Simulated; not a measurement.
## HgPt: levels with and without spin–orbit coupling

```
CELL_PARAMETERS angstrom
3.02366 0.00000 0.00000
0.00000 3.02366 0.00000
0.00000 0.00000 3.98766
ATOMIC_POSITIONS crystal
Hg 0.00000 0.00000 0.00000
Pt 0.50000 0.50000 0.50000
```

Atoms are numbered in the order listed.

Conventional cell: a = 3.024 Å, b = 3.024 Å, c = 3.988 Å, α = 90.00°, β = 90.00°, γ = 90.00°. Hg (atom 1) has 8 Pt at 2.92 Å and 4 Hg at 3.02 Å as nearest neighbours. Pt (atom 2) is surrounded by 8 Hg at 2.92 Å and 4 Pt at 3.02 Å.

The cell is the one relaxed in the Materials Project (mp-623), not relaxed further here; entries there can be hypothetical.

Levels of theory: DFT, PBE, all-electron LAPW, scalar-relativistic; DFT, PBE, all-electron LAPW, Dirac equation with spin-orbit coupling.

The runs use a Γ-centred 12×12×9 k mesh, Fermi–Dirac smearing of 0.05 eV, basis error target 1 meV/atom, no spin polarisation.

Levels between -6 and 4 eV, each run counted from its own valence-band top where it has a gap, else its Fermi level. Scalar levels are listed once for both spins; with the coupling every spinor state is counted. Levels near the edges of the range can cross them.

Problem. At Γ (0.000, 0.000, 0.000) the scalar-relativistic levels are -3.58, -2.85, -1.08 (×2), -0.77, 1.44. What are they with spin–orbit coupling?

Solution. -5.75 (×2), -3.78 (×2), -3.00 (×2), -1.40 (×2), -1.20 (×2), -0.42 (×2), 1.14 (×2).

Problem. At M (0.500, 0.500, 0.000) the scalar-relativistic levels are -5.52, -3.59, -1.52 (×2), -1.35, 0.05, 0.22 (×2), 3.63. What are they with spin–orbit coupling?

Solution. -5.36 (×2), -3.62 (×2), -2.08 (×2), -1.57 (×2), -1.06 (×2), -0.15 (×2), 0.05 (×2), 0.13 (×2), 3.65 (×2).

Of two timed runs behind this (inputs of 2 atoms), the shorter took 43 s of wall time and the longer 32 min, on one thread of Arm Neoverse N1 or Intel Xeon 6975P-C (Granite Rapids). Launch command: `dft run input.yaml --threads 1 --pin off --max-ram 2048MiB --backend cpu --events-out ev --progress --plain --runs-dir out`. The hosts were shared, and the program was a development build.
